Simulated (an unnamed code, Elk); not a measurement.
Core levels of LaBi

```yaml
crystal:
  lattice:
    - [0.00000, 3.28250, 3.28250]
    - [3.28250, 0.00000, 3.28250]
    - [3.28250, 3.28250, 0.00000]
  atoms:
    - { symbol: La, position: [0.00000, 0.00000, 0.00000] }
    - { symbol: Bi, position: [0.50000, 0.50000, 0.50000] }
```

Atom numbers follow the list: La1, Bi2.

Conventional cell: a = 6.565 Å, b = 6.565 Å, c = 6.565 Å, α = 90.00°, β = 90.00°, γ = 90.00°. La (atom 1) is surrounded by 6 Bi at 3.28 Å. Bi (atom 2) is surrounded by 6 La at 3.28 Å.

The cell is COD entry 9008657, as deposited and not checked against the literature; nothing was relaxed. It differs from other determinations.

Computed with DFT, PBE, all-electron APW+lo, Dirac cores, scalar-relativistic bands (Elk 11.2.3 with local patches).

Sampling and basis: a Γ-centred 8×8×8 k mesh, Fermi–Dirac smearing of 0.0816 eV, R·Kmax = 8 on the mean sphere radius, lmax = 10, no spin polarisation; local orbitals for empty d or f shells were added to the species files; the unnamed code's LAPW agrees with Elk's plain run of this crystal in finding no gap (where the two part, Elk's levels and gaps are left out).

Levels are Kohn–Sham eigenvalues in eV below the Fermi level. Cores are solved by the Dirac equation on point nuclei, without Breit or QED terms; the bands are scalar-relativistic. These are initial-state values: measured binding energies are usually larger (except deep s levels of the heaviest atoms), while splittings and shifts carry over better.

Bi2 (sphere radius 2.80 bohr, 81.52 e inside): 1s 90517.5, 2s 16244.1, 2p1/2 15604.3, 2p3/2 13284.1, 3s 3916.5, 3p1/2 3628.0, 3p3/2 3108.4, 3d3/2 2636.9, 3d5/2 2526.8, 4s 894.71, 4p1/2 769.34, 4p3/2 641.31, 4d3/2 437.75, 4d5/2 413.86, 4f5/2 149.73, 4f7/2 144.24, 5s 151.89, 5p1/2 108.47, 5p3/2 83.82

Question: List the core levels of La1.

Answer: 1s 38713.5, 2s 6154.7, 2p1/2 5803.9, 2p3/2 5390.8, 3s 1311.14, 3p1/2 1163.30, 3p3/2 1082.78, 3d3/2 823.97, 3d5/2 806.74, 4s 259.48, 4p1/2 205.10, 4p3/2 187.98, 4d3/2 98.87, 4d5/2 95.91.

Question: What are the spin–orbit splittings of the core shells of Bi2?

Answer: 2p 2320.2 eV, 3p 519.6 eV, 3d 110.1 eV, 4p 128.0 eV, 4d 23.9 eV, 4f 5.5 eV, 5p 24.7 eV.

Wall time of the runs with 2 atoms in the input: unnamed code, 28 s on one thread (processor not recorded). Some hosts were shared, and the unnamed code was a development build.
